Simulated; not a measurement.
TaF3 under changes of volume

One of the cells (14.843 Å³/atom); the others are scaled copies at fixed shape and fractional positions:

```
CELL_PARAMETERS angstrom
3.90120 0.00000 0.00000
0.00000 3.90120 0.00000
0.00000 0.00000 3.90120
ATOMIC_POSITIONS crystal
Ta 0.00000 0.00000 0.00000
F 0.00000 0.00000 0.50000
F 0.00000 0.50000 0.00000
F 0.50000 0.00000 0.00000
```

```yaml
Program: an electronic-structure code
Functional: PBE
Potentials_or_basis: built-in PAW
Cutoff: "420 eV (not typed: the program's choice for these potentials)"
k_mesh: 7 × 7 × 7
Occupations: fermi-dirac, width 0.05 eV
Spin: no spin polarisation
```

| volume (Å³/atom) | energy over the lowest point (meV/atom) | pressure (GPa) |
| --- | --- | --- |
| 13.953 | 291.86 | 40.3 |
| 14.250 | 222.40 | 35.0 |
| 14.547 | ? | ? |
| 14.843 | 110.57 | 25.7 |
| 15.140 | 66.71 | 21.7 |
| 15.437 | 30.15 | 18.0 |
| 15.734 | 0.00 | 14.7 |

What does the run at 14.547 Å³/atom give?

Energy over the lowest point 162.20 meV/atom; pressure 30.1 GPa.

Worked out: A Birch-Murnaghan fit of order 3 (a polynomial in V^(-2/3)) to the other rows has no minimum within the range. It gives 162.14 meV/atom at 14.547 Å³/atom, against the run's 162.20, and -dE/dV = 30.1 GPa, against 30.1.

Energies are extrapolated to zero smearing.

Cost: 7 timed runs behind this (PBE single point; inputs of 4 atoms) took 1.5 to 2 s of wall time each (median 1.6 s), on 2 threads of Arm Neoverse N1. Launch command: `dft run input.yaml --threads 2 --pin off --max-ram 5632MiB --backend cpu --events-out ev --progress --plain --runs-dir out`. The hosts were shared with other jobs. The program was a development build.
